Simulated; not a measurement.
Runs of the program on ScF3. Symmetry: Pm-3m, No. 221, cubic system. Conventional cell: a = 4.012 Å, b = 4.012 Å, c = 4.012 Å, α = 90.00°, β = 90.00°, γ = 90.00°. Sc (site symmetry m-3m) is surrounded by 6 F at 2.01 Å. F (site symmetry 4/mmm) has 2 Sc at 2.01 Å as nearest neighbours.

| cell | gap on the mesh (eV) | pressure (GPa) |
| --- | --- | --- |
| relaxed to 5 GPa | (a) | 5.0 |
| relaxed to 30 GPa | 7.28 | 30.0 |
| relaxed to 10 GPa | (b) | 10.0 |
| relaxed to 20 GPa | 7.04 | 20.0 |
| relaxed | 6.29 | 0.0 |

Alike in all rows: task relaxation of cell and atoms; level PBEsol; potentials or basis all-electron LAPW, scalar-relativistic; no spin polarisation; k mesh 7 × 7 × 7; smearing fermi-dirac 0.05 eV; basis error allowed 0.002 eV/atom.

Problem. Fill in the values left out.

Solution. (a) 6.53; (b) 6.73.

Caveats: an odd mesh through Γ misses points on the zone boundary, where band edges often lie.

Time and hardware: 5 timed runs behind this (PBEsol cell relaxation; inputs of 4 atoms) needed 19 to 29 s of wall time each (median 24 s), on 2 threads of Arm Neoverse V1. The hosts were shared, so the times are rough. The program was a development build.
